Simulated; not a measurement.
Geometry optimisation: input, command and trajectory.

```yaml
crystal:
  lattice:
    - [1.9260127074, 1.1119839551, 7.2205625421]
    - [-1.9260127074, 1.1119839551, 7.2205625421]
    - [0.0, -2.2239679102, 7.2205625421]
  atoms:
    - { symbol: "Y", position: [0.0, 0.0, 0.0] }
    - { symbol: Tl, position: [0.5, 0.5, 0.5] }
    - { symbol: S, position: [0.7350782759, 0.7350782759, 0.7350782759] }
    - { symbol: S, position: [0.2649217241, 0.2649217241, 0.2649217241] }
basis:
  ecutwfc: 420
kpoints:
  mp_grid: { grid: [9, 9, 9] }
hamiltonian:
  xc: pbe
  dispersion: d3bj
scf:
  occupations: { method: gaussian, width: 0.02 }
output:
  forces: true
  stress: true
  eigenvalues: true
relax:
  adjacent_minimum: "off"
  f_tol: 0.01
  max_steps: 30
  cell: { stress_tol: 0.1, fix: [volume] }
```

```bash
dft run input.yaml --threads 1 --pin off --max-ram 2560MiB --backend cpu --events-out ev --progress --plain --runs-dir out
```

Method: DFT PBE+D3(BJ), scalar-relativistic, plane waves, PAW.

The volume is held at 0.91 times that of the relaxed cell.

Of 4 frames 3 are shown, positions in Å and forces in eV/Å; the SCF threshold varies from step to step. Steps run on the plane waves of an earlier cell, with a Pulay correction in the pressure. The basis is chosen afresh for the last frame, the zero of the energies, and at times for earlier ones too; energy and pressure step there, also at an unchanged geometry. The mark taken_back stands on steps that the optimiser undid.

```xyz
4
Lattice="1.9260 1.1120 7.2206 -1.9260 1.1120 7.2206 0.0000 -2.2240 7.2206" Properties=species:S:1:pos:R:3:forces:R:3 pbc="T T T" step=1 free_energy_over_end_meV_per_atom=0.87 pressure_GPa=6.01
Y     0.0000    0.0000    0.0000    0.0000    0.0000    0.0000
Tl    0.0000    0.0000   10.8308    0.0000    0.0000    0.0000
S     0.0000    0.0000   15.9230    0.0000    0.0000    0.1840
S     0.0000    0.0000    5.7387    0.0000    0.0000   -0.1840
4
Lattice="1.9206 1.1089 7.2612 -1.9206 1.1089 7.2612 0.0000 -2.2177 7.2612" Properties=species:S:1:pos:R:3:forces:R:3 pbc="T T T" step=2 free_energy_over_end_meV_per_atom=1.43 pressure_GPa=5.17 taken_back
Y     0.0000    0.0000    0.0000    0.0000    0.0000    0.0000
Tl    0.0000    0.0000   10.8918    0.0000    0.0000    0.0000
S     0.0000    0.0000   16.0538    0.0000    0.0000   -0.2344
S     0.0000    0.0000    5.7298    0.0000    0.0000    0.2344
4
Lattice="1.9238 1.1107 7.2370 -1.9238 1.1107 7.2370 0.0000 -2.2214 7.2370" Properties=species:S:1:pos:R:3:forces:R:3 pbc="T T T" step=4 free_energy_over_end_meV_per_atom=0.00 pressure_GPa=5.63
Y     0.0000    0.0000    0.0000    0.0000    0.0000    0.0000
Tl    0.0000    0.0000   10.8555    0.0000    0.0000    0.0000
S     0.0000    0.0000   15.9773    0.0000    0.0000    0.0004
S     0.0000    0.0000    5.7337    0.0000    0.0000   -0.0004
```

Spin–orbit coupling is left out, which can shift energies with elements as heavy as these.

Run time: the PBE+D3(BJ) fixed-volume relaxation behind this (4 atoms in its input) took 35 s on one thread (processor not recorded). The program was a development build.
